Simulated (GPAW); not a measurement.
# NiO2 (C2/m) in GPAW: further runs

Aim: see how the results for NiO2 move with the level of theory and the settings. Levels: PBEsol, LDA. Tasks: single point.

All numbers are computed with GPAW 26.7.0; they aren't measurements. Logs are shortened: lines on timing, memory, paths and dates and some standing lists are left out, and cuts for length are marked. The log counts tension as positive stress, the text compression.

## 1. The structure

The structure is monoclinic, space group C2/m (No. 12). Conventional cell: a = 4.875 Å, b = 2.814 Å, c = 4.802 Å, α = 90.00°, β = 109.55°, γ = 90.00°. Ni (site symmetry 2/m) is surrounded by 6 O at 1.92 to 1.95 Å. O (site symmetry m) has 3 Ni at 1.92 to 1.95 Å as nearest neighbours.

## 2. Single point, PBEsol, collinear spin, ferromagnetic start

run.py

```python
from ase import Atoms
from ase.dft.bandgap import bandgap
from ase.io import write
from ase.units import GPa
from gpaw import GPAW, PW, setup_paths

setup_paths.insert(0, '.')

atoms = Atoms(['Ni', 'O', 'O'],
              cell=[[2.4377, -1.40705, 0.0],
                    [2.4377, 1.40705, 0.0],
                    [-1.6073222799, 0.0, 4.5253057372]],
              scaled_positions=[[0.0, 0.0, 0.0],
                                [0.262, 0.262, 0.769],
                                [0.738, 0.738, 0.231]],
              pbc=True)
atoms.set_initial_magnetic_moments([2.0, 0.0, 0.0])

calc = GPAW(mode=PW(600),
            xc='PBEsol',
            kpts={'size': (9, 9, 5), 'gamma': True},
            occupations={'name': 'fermi-dirac', 'width': 0.05},
            nbands=26,
            maxiter=120,
            txt='gpaw.txt')
atoms.calc = calc
energy = atoms.get_potential_energy()
forces = atoms.get_forces()
stress = atoms.get_stress()
calc.write('gs.gpw')
write('result.traj', atoms)
print(f'Energy: {energy:.6f} eV')
print('Forces (eV/A):')
print(forces.round(4))
print('Stress (GPa):', (stress / GPa).round(3))
print('Moments:', calc.get_magnetic_moments().round(3))
print('Fermi level:', round(calc.get_fermi_level(), 4), 'eV')
print(f'Gap: {bandgap(calc)[0]:.4f} eV, direct: {bandgap(calc, direct=True)[0]:.4f} eV')
```

Potentials or basis: PAW data sets generated in the run's folder for this functional, pw.

Command:

```console
gpaw-setup -f PBEsol Ni O
OMP_NUM_THREADS=1 python run.py
```

gpaw.txt:

```text
__  _  _
 | _ |_)|_||  |
 |__||  | ||/\| - 26.7.0

Input parameters:
  mode=PW(ecut=600.0),
  kpts=MonkhorstPack(size=(9, 9, 5), gamma=True),
  maxiter=120,
  nbands=26,
  occupations=Occupations(name='fermi-dirac', width=0.05),
  xc=XC(name='PBEsol')

Diagonalizing LCAO Hamiltonian
Converting LCAO to pw mode

       O

               O

       Ni

Atoms  # Å, Bohr magnetons
|   | symbol |        x |         y |        z |    initial magnetic moments |
|---|--------|----------|-----------|----------|-----------------------------|
| 0 |     Ni | 0.000000 |  0.000000 | 0.000000 | ( 0.0000,  0.0000,  2.0000) |
| 1 |      O | 0.041324 | -0.000000 | 3.479960 | ( 0.0000,  0.0000,  0.0000) |
| 2 |      O | 3.226754 |  0.000000 | 1.045346 | ( 0.0000,  0.0000,  0.0000) |

Unit cell  # Å
| periodic |         x |         y |        z |  lengths |     angles |
|----------|-----------|-----------|----------|----------|------------|
|      yes |  2.437700 | -1.407050 | 0.000000 | 2.814635 | 106.850594 |
|      yes |  2.437700 |  1.407050 | 0.000000 | 2.814635 | 106.850594 |
|      yes | -1.607322 |  0.000000 | 4.525306 | 4.802278 |  59.987422 |

Number of symmetries: 4
Symmetry operations  # r_c * U_cc + t_c -> r_c
|   | kind |            matrix            |
|---|------|------------------------------|
| 0 |  E   |  1, 0, 0,  0, 1, 0,  0, 0, 1 |
| 1 |  σ   |  0, 1, 0,  1, 0, 0,  0, 0, 1 |
| 2 |  C2  |  0,-1, 0, -1, 0, 0,  0, 0,-1 |
| 3 |  i   | -1, 0, 0,  0,-1, 0,  0, 0,-1 |

BZ-sampling:
  Number of BZ points: 405
  Number of IBZ points: 115

  Monkhorst-Pack size: [9, 9, 5]
  Monkhorst-Pack shift: [0, 0, 0]

K-points  # in reciprocal-cell coordinates
|     |                                coordinates |     weight |
|-----|--------------------------------------------|------------|
|   0 | (  0.00000000,   0.00000000,   0.00000000) | 0.00246914 |
|   1 | (  0.00000000,   0.00000000,   0.20000000) | 0.00493827 |
|   2 | (  0.00000000,   0.00000000,   0.40000000) | 0.00493827 |
|   3 | (  0.11111111,  -0.11111111,   0.00000000) | 0.00493827 |
|   4 | (  0.11111111,  -0.11111111,   0.20000000) | 0.00987654 |
|   5 | (  0.11111111,  -0.11111111,   0.40000000) | 0.00987654 |
|   6 | (  0.11111111,   0.00000000,  -0.40000000) | 0.00987654 |
|   7 | (  0.11111111,   0.00000000,  -0.20000000) | 0.00987654 |
|   8 | (  0.11111111,   0.00000000,   0.00000000) | 0.00987654 |
|   9 | (  0.11111111,   0.00000000,   0.20000000) | 0.00987654 |
| ... |                                            |            |
| 114 | (  0.44444444,   0.44444444,   0.40000000) | 0.00493827 |

Plane wave coefficients: 1057
Cutoff: 600.0 eV

Spin-components: 2 (collinear spins)
Bands:           26
Projectors:      16
Spin-degeneracy: 1
Datatype:        complex128

Parallelization:
  kpt:    1
  domain: 1
  band:   1

Density:
  Valence electrons: 28.0
  Components: 2
  Grid points: [16 16 28]
  Charge: 0.0  # |e|

Potential:
  Grid points: [16 16 28]

species:
  Ni:
    name:    Nickel
    Z:       28.0
    valence: 16
    core:    12
    charge:  0.0  # [|e|]
    compensation charges:
      type: gauss
      rc: 0.36  # [Å]
      lmax: 2
    cutoffs:
      filter: 2.14  # [Å]
      core: 1.98  # [Å]
    projectors
    | kind |    occ | energy [eV] | rcut [Å] |
    |------|--------|-------------|----------|
    |   4s |  2.000 |      -5.661 |    1.164 |
    |   3p |  6.000 |     -71.261 |    1.207 |
    |   4p |  0.000 |      -1.193 |    1.207 |
    |   3d |  8.000 |      -8.901 |    1.138 |
    |    s |        |      21.550 |    1.164 |
    |    d |        |      18.310 |    1.138 |

    Using partial waves for Ni as LCAO basis

  O:
    name:    Oxygen
    Z:       8.0
    valence: 6
    core:    2
    charge:  0.0  # [|e|]
    compensation charges:
      type: gauss
      rc: 0.21  # [Å]
      lmax: 2
    cutoffs:
      filter: 1.17  # [Å]
      core: 0.83  # [Å]
    projectors
    | kind |    occ | energy [eV] | rcut [Å] |
    |------|--------|-------------|----------|
    |   2s |  2.000 |     -23.808 |    0.688 |
    |   2p |  4.000 |      -8.972 |    0.598 |
    |    s |        |       3.404 |    0.688 |
    |    p |        |      18.239 |    0.598 |
    |    d |        |       0.000 |    0.619 |

    Using partial waves for O as LCAO basis

Reference energy: -45400.522703  # eV

eigensolver:
  PPCG
  Converge bands: occupied
  niter=2

density mixing:
  MSR1-Mixer
  Pratt-step length: 0.05
  Maximum mixing coefficient: 0.75
  Old densities: 10
  SVD Regularization: 0.005
  Good broyden scale: 1.0
  Trust region scale: 1.0
  Backstep threshold: 4.0
  History deletion threshold: 6.0
  Fourier metric: weight=20.0, sigma=0.015

occupation numbers:
  Fermi-Dirac:
    width: 0.0500  # eV

poisson solver:
  ecut: 4800.0  # eV

xc functional:
  name: PBEsol with 2 nearest neighbor stencil

convergence criteria:
- Maximum [total energy] change in last 3 cyles: 0.0005 eV / valence electron
- Maximum integral of absolute [dens]ity change: 0.0001 electrons / valence electron
- Maximum integral of absolute [eigenst]ate change: 4e-08 eV^2 / valence electron
maximum number of iterations: 120

SCF iterations
|iter     | |      energy | eigst |  dens |  magmom |
|---------|-|-------------|-------|-------|---------|
|iter:   1| |  -20.934845 | +0.07 |       |  +2.0005|
|iter:   2| |  -20.257394 | -2.15 | -0.85 |  +1.9248|
|iter:   3| |  -20.232048 | -2.30 | -0.92 |  +1.1671|
|iter:   4| |  -20.466307 | -2.77 | -1.20 |  +0.2391|
|iter:   5| |  -20.493521 | -3.21 | -1.59 |  -0.1253|
|iter:   6| |  -20.490264 | -4.20 | -1.87 |  -0.0571|
|iter:   7| |  -20.497479c| -4.35 | -2.19 |  -0.0338|
|iter:   8| |  -20.498070c| -4.92 | -2.71 |  -0.0004|
|iter:   9| |  -20.498096c| -6.13 | -3.18 |  +0.0020|
|iter:  10| |  -20.498098c| -7.12 | -3.74 |  +0.0005|
|iter:  11| |  -20.498098c| -8.31c| -4.31c|  +0.0000|

Converged in 11 steps
Energy contributions relative to reference atoms: (reference = -45400.522703)

Energy contributions:
  Kinetic:           6.322908
  Coulomb:          -8.755027
  Zero:              0.327652
  External:          0.000000
  Xc:              -18.393625
  Entropy:          -0.000014
  Spinorbit:         0.000000
  ----------------------------
  Free energy:     -20.498105
  Extrapolated:    -20.498098

dipole moment: (-6.860136, -0.000000, -9.499228)  # |e|*Ang

Total magnetic moment: (0.000000, 0.000000, 0.000006)

Local magnetic moments
|        x |        y |         z |
|----------|----------|-----------|
| 0.000000 | 0.000000 | -0.000064 |  # Ni   0
| 0.000000 | 0.000000 |  0.000015 |  # O    1
| 0.000000 | 0.000000 |  0.000015 |  # O    2

Fermi level: 3.549
Eigenvalues  # (at kpt = [0.000, 0.000, 0.000])
| band index |      eig [eV] | occ [0-1] |      eig [eV] | occ [0-1] |
|------------|---------------|-----------|---------------|-----------|
|          0 |       -61.126 |     1.000 |       -61.126 |     1.000 |
|        ... |               |           |               |           |
|          6 |        -1.637 |     1.000 |        -1.637 |     1.000 |
|          7 |        -1.557 |     1.000 |        -1.557 |     1.000 |
|          8 |         1.206 |     1.000 |         1.206 |     1.000 |
|          9 |         1.247 |     1.000 |         1.247 |     1.000 |
|         10 |         2.250 |     1.000 |         2.250 |     1.000 |
|         11 |         2.319 |     1.000 |         2.319 |     1.000 |
[... 8 lines left out ...]
|         20 |        22.416 |     0.000 |        22.416 |     0.000 |
|         21 |        26.286 |     0.000 |        26.286 |     0.000 |
|        ... |               |           |               |           |
|         25 |        29.504 |     0.000 |        29.504 |     0.000 |

Gap: 0.831 eV
Transition (v -> c):
  (s=0, k=33, n=13, [0.22, 0.11, 0.40]) -> (s=1, k=34, n=14, [0.22, 0.22, -0.40])
Direct/indirect transitions are different
Direct gap: 0.878 eV
Transition at: (s=0->1, k=34, n=13, [0.22, 0.22, -0.40])

Forces  # eV/Ang
|        x |       y |        z |
|----------|---------|----------|
|  0.00000 | 0.00000 |  0.00000 |  # Ni   0
| -0.21953 | 0.00000 |  1.87346 |  # O    1
|  0.21953 | 0.00000 | -1.87346 |  # O    2

Stress tensor  # eV/Ang^3
|         x |         y |         z |
|-----------|-----------|-----------|
|  0.116144 |  0.000000 | -0.014245 |
|  0.000000 |  0.107532 | -0.000000 |
| -0.014245 | -0.000000 |  0.151950 |

# Writing to gs.gpw (mode='')
```

It took 95 s on 1 thread of Arm Neoverse V2, shared host; peak memory 0.27 GiB.

What came out:

```yaml
Free_energy: -20.4981 eV
Pressure: -20.1 GPa
Largest_force: 1.886 eV/Å
Band_gap_on_the_k_mesh: 0.83 eV, indirect (least direct gap 0.88 eV)
Net_moment: 0.00 μB per cell
```

Forces on the atoms (eV/Å):
```
Ni   0.000  0.000  0.000
O   -0.220  0.000  1.873
O    0.220  0.000 -1.873
```

Caveat: the cutoff is short for stress and forces, so pressures can be off by a GPa or more; the starting moments collapsed, and a magnetic state may lie lower; the stock nickel data set gives pressures a few GPa off other programs; so large a pressure means that the cell lies far from this level's equilibrium, or that cutoff or potentials fall short; an odd mesh through Γ misses points on the zone boundary, where band edges often lie.

(Continued in part 2 of 2.)
